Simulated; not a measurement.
The system is HfS2.

```
Hf S
1.0
     3.63966    0.00000    0.00000
    -1.81983    3.15204    0.00000
     0.00000    0.00000    6.05556
Hf S
1 2
Direct
  0.00000 0.00000 0.00000
  0.33333 0.66667 0.23605
  0.66667 0.33333 0.76395
```

The cell is a database's computed one.

Base run:

| Item | Value |
| --- | --- |
| Program | unnamed code |
| Functional | PBEsol |
| Potentials or basis | all-electron LAPW, scalar-relativistic |
| Cutoff | 234 eV (chosen from the basis error) |
| Basis error allowed | 0.002 eV/atom |
| k mesh | 6 × 6 × 4 |
| Occupations | fermi-dirac, width 0.05 eV |
| Spin | no spin polarisation |

Its results: band gap on the k mesh 1.11 eV, indirect (least direct gap 1.89 eV); pressure -1.4 GPa; largest force 0.018 eV/Å.

Problem. The run is repeated on the same cell with these changes: potentials or basis from all-electron LAPW, scalar-relativistic to all-electron LAPW, relativistic spinors; spin from no spin polarisation to spin-orbit coupling, no magnetisation. What comes out?

Solution. Band gap on the k mesh 1.05 eV, indirect (least direct gap 1.86 eV); pressure -1.5 GPa; largest force 0.031 eV/Å.

Spin-orbit coupling splits the band edges, which narrows the gap.

Caveats: this functional lacks dispersion, which binds the layers, so the pressure and a relaxed spacing across them are unreliable; spin-orbit coupling is left out, which moves the levels of the heavy elements (some runs).

Wall time of the runs with 3 atoms in the input: PBEsol band structure, 13 s; PBEsol band structure with spin-orbit coupling, 86 s. They ran on 2 threads of Intel Xeon Platinum 8259CL (Skylake/Cascade Lake). The times give a sense of scale, and aren't a controlled comparison. The hosts were shared, so the times are rough. The program was a development build.
